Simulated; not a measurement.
# Sr2HN under changes of volume

One of the cells (19.843 Å³/atom); the others are scaled copies at fixed shape and fractional positions:

```xyz
4
Lattice="1.9067 1.1009 6.3023 -1.9067 1.1009 6.3023 0.0000 -2.2017 6.3023" Properties=species:S:1:pos:R:3 pbc="T T T"
Sr    0.0000    0.0000    4.5139
Sr    0.0000    0.0000   14.3929
N     0.0000    0.0000    9.4534
H     0.0000    0.0000    0.0000
```

The cell comes from a database or a generator and needn't be the stable form of this composition.

* Program: an electronic-structure code
* Functional: PBE
* Potentials or basis: built-in PAW
* Cutoff: 420 eV (not typed: the program's choice for these potentials)
* k mesh: 8 × 8 × 8
* Occupations: fermi-dirac, width 0.05 eV
* Spin: no spin polarisation

| volume (Å³/atom) | energy over the lowest point (meV/atom) | pressure (GPa) | gap on the mesh (eV) | largest force (eV/Å) |
| --- | --- | --- | --- | --- |
| 18.653 | ? | ? | ? | ? |
| 19.050 | 7.93 | 2.9 | 1.87 | 0.284 |
| 19.446 | 2.42 | 1.6 | 1.85 | 0.146 |
| 19.843 | 0.00 | 0.4 | 1.82 | 0.019 |
| 20.240 | 0.34 | -0.7 | 1.78 | 0.099 |
| 20.637 | 3.20 | -1.6 | 1.74 | 0.209 |
| 21.034 | 8.35 | -2.5 | 1.70 | 0.310 |

Problem. What does the run at 18.653 Å³/atom give?

Solution. Energy over the lowest point 16.85 meV/atom; pressure 4.3 GPa; gap on the mesh 1.89 eV; largest force 0.433 eV/Å.

Worked out: A Birch-Murnaghan fit of order 3 (a polynomial in V^(-2/3)) to the other rows has its minimum at 19.99 Å³/atom with B0 = V·E''(V) = 54 GPa and B' = 4.1 at fixed shape and positions, which overstates the stiffness. It gives 16.85 meV/atom at 18.653 Å³/atom, against the run's 16.85, and -dE/dV = 4.3 GPa, against 4.3. A parabola through the other rows of the gap, of slope -0.727 eV per unit of ln V there, extrapolates to 1.89 eV, against the run's 1.89.

Energies are extrapolated to zero smearing.

A mesh can miss the band edges. Spin-orbit coupling on Sr is left out.

Cost: 7 timed runs behind this (PBE single point; inputs of 4 atoms) needed 2.9 to 4.1 s of wall time each (median 3.3 s), on 2 threads of Intel Xeon at 2.7 GHz. Launch command: `dft run input.yaml --threads 2 --pin off --max-ram 5120MiB --backend cpu --events-out ev --progress --plain --runs-dir out`. The hosts were shared with other jobs. The program was a development build.
